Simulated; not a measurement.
Runs of the program on PIr2. Symmetry: Fm-3m, No. 225, cubic system. Conventional cell: a = 5.535 Å, b = 5.535 Å, c = 5.535 Å, α = 90.00°, β = 90.00°, γ = 90.00°. Ir (site symmetry -43m) is surrounded by 4 P at 2.40 Å. P (site symmetry m-3m) is surrounded by 8 Ir at 2.40 Å.

```tsv
task	level	spin	U	k mesh	smearing	hubbard projectors	double counting	atoms under strain	gap on the mesh (eV)	pressure (GPa)
single point	PBE	off	-	8 × 8 × 8	gaussian 0.1 eV	-	-	-	none	8.2
single point	revPBE+U	off	Ir d U = 4.3 eV	8 × 8 × 8	gaussian 0.05 eV	ortho-atomic (the default)	fll (the default)	-	none	8.8
elastic constants	PBEsol	off	-	6 × 6 × 6	fermi-dirac 0.05 eV	-	-	clamped	none	(a)
single point	RPBE	SOC, no magnetisation	-	6 × 6 × 6	fermi-dirac 0.05 eV	-	-	-	none	11.9
phonons	PBEsol	off	-	6 × 6 × 6	fermi-dirac 0.05 eV	-	-	-	none	-
```

Alike in all rows: potentials or basis built-in PAW; cell as given; cutoff (eV) 420.

Q: Fill in the values left out.

A: (a) -0.1.

Caveats: the PAW data sets come from PBE, with cores solved anew for the run's functional, which leaves a small shift of forces and pressure (some runs); U without spin polarisation on a metal has little footing (some runs); the U is typed as a test and isn't derived for this compound (some runs); elastic constants of metals need much finer meshes, so these are rough (some runs).

A k mesh can miss the band edges, and rows without SOC leave out spin-orbit coupling on Ir.

A gap of «none» marks a metal or a gap under the smearing width.

Wall-clock times: PBE single point (3 atoms), 0.67 s; revPBE+U single point (3 atoms), 1.4 s; RPBE single point with spin-orbit coupling (3 atoms), 2.8 s; PBEsol elastic-constant run (3 atoms), 3.6 s; PBEsol phonon run, 3.8 s. They ran on 2 threads of Intel Xeon Platinum 8488C (Sapphire Rapids). This isn't a like-for-like benchmark. The hosts were shared, and the program was a development build.
